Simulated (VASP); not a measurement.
Set up this calculation in VASP 6.6.1, as the native input.

```
Task                   : single point
Functional             : PBE
Potentials or basis    : VASP PAW PBE potentials, release 64 (Ca_sv, F)
Cutoff                 : 520 eV
k mesh                 : 6 × 6 × 8
Occupations            : gaussian, width 0.05 eV
Spin                   : no spin polarisation
Dipole correction      : no
Further INCAR settings : ALGO = Normal; EDIFF = 1e-06; NBANDS = 19
```

The structure of CaF2 lies in POSCAR:

```
CaF2
1.0
    3.7495730000      0.0046869662      0.0000000000
    0.0046869662      3.7495730000      0.0000000000
    0.0000000000      0.0000000000      3.0228940000
Ca F
1 2
Direct
    0.0000000000      0.0000000000      0.5000000000
    0.0000000000      0.5000000000      0.0000000000
    0.5000000000      0.0000000000      0.0000000000
```

The cell comes from a database or a generator and needn't be the stable form of this composition.

The cell isn't the ideal one: strain +0.0025 x Voigt [0, 0, 0, 0, 0, 1], atoms carried along.

The input as run:

INCAR

```
SYSTEM = CaF2
PREC     = Accurate       ! precision mode
ENCUT    = 520            ! plane-wave cutoff, eV
EDIFF    = 1E-6           ! SCF threshold, eV
ISMEAR   = 0              ! smearing method
SIGMA    = 0.05           ! smearing width, eV
LREAL    = .FALSE.        ! projectors in reciprocal space
LASPH    = .TRUE.         ! aspherical terms in the spheres
NELM     = 60             ! most SCF steps
ALGO     = Normal         ! electronic algorithm
ISIF     = 2              ! what is computed and relaxed
LWAVE    = .FALSE.        ! write WAVECAR
LCHARG   = .TRUE.         ! write CHGCAR
GGA      = PE             ! functional
LELF     = .TRUE.         ! ELF
LVHAR    = .TRUE.       
NBANDS   = 19             ! bands
```

KPOINTS

```
Automatic mesh
0
G
  6 6 8
  0 0 0
```

Potentials or basis: VASP PAW PBE potentials, release 64 (Ca_sv, F).

The run is started by

```bash
$ cat potpaw_PBE.64/Ca_sv/POTCAR potpaw_PBE.64/F/POTCAR > POTCAR
$ mpirun -np 1 vasp_std > vasp.out
```

Results of the run:

```yaml
Pressure: 0.0 GPa
Band_gap_on_the_k_mesh: 5.14 eV, indirect (least direct gap 5.73 eV)
```

Run time: 26 s on 1 thread of Intel(R) Xeon(R) 6975P-C (Granite Rapids), on a shared host, peak memory 0.17 GiB.
